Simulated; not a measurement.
Crystal: Fe.

```
Fe
1.0
     2.41537    0.00000    0.00000
     1.20126    2.35867    0.00000
     0.00726   -0.00016    4.27309
Fe
2
Direct
  0.13700 0.22948 0.25000
  0.86300 0.77052 0.75000
```

This isn't the form of Fe at room conditions, which is bcc.

```yaml
Program: an electronic-structure code
Task: relaxation of cell and atoms
Functional: PBEsol
Potentials_or_basis: built-in PAW
Cutoff: "420 eV (not typed: the program's choice for these potentials)"
k_mesh: 12 × 11 × 6
Occupations: fermi-dirac, width 0.05 eV
Spin: collinear spin, ferromagnetic start
Starting_moments: "[3.0, 3.0] μB"
```

At the start: volume 12.17 Å³/atom.

**Question.** How do energy, volume and symmetry change on relaxing?

**Answer.** It ends after 12 steps and the volume is 10.84 Å³/atom (-11.0 %); space group Im-3m (No. 229, to 0.05 Å); moment 4.21 μB per cell.

Step by step:
```csv
step,energy change (eV),largest force (eV/Å),volume (Å³)
1,0.0000,0.0775,24.34
2,-0.0660,0.0666,23.17
3,-0.0868,0.2207,22.27
4,-0.2103,0.6381,21.19
5,-0.3609,0.5225,20.91
6,-0.4627,0.1211,21.73
7,-0.4667,0.0046,21.69
8,-0.4673,0.0010,21.66
9,-0.4673,0.0002,21.65
10,-0.4674,0.0001,21.65
11,-0.4675,0.0002,21.67
12,-0.4675,0.0002,21.67
```

Final structure:
```
CELL_PARAMETERS angstrom
2.40504 -0.20573 -0.00213
0.99522 2.20524 -0.00075
0.00348 -0.00021 3.93413
ATOMIC_POSITIONS crystal
Fe 0.25000 0.25000 0.25000
Fe 0.75000 0.75000 0.75000
```

Caveat: the plane-wave basis is chosen anew once the cell has moved, so the energies of steps on either side of that aren't comparable; the PAW data sets come from PBE, with cores solved anew for the run's functional, which leaves a small shift of forces and pressure.

Timing: the PBEsol cell relaxation behind this (2 atoms in its input) took 7 min (wall time) on 2 threads of Intel Xeon at 2.5 GHz (Skylake/Cascade Lake), with a peak memory of 0.65 GiB. Command: `dft run input.yaml --threads 2 --pin off --max-ram 5632MiB --backend cpu --events-out ev --progress --plain --runs-dir out`. The host was shared with other jobs. The program was a development build.
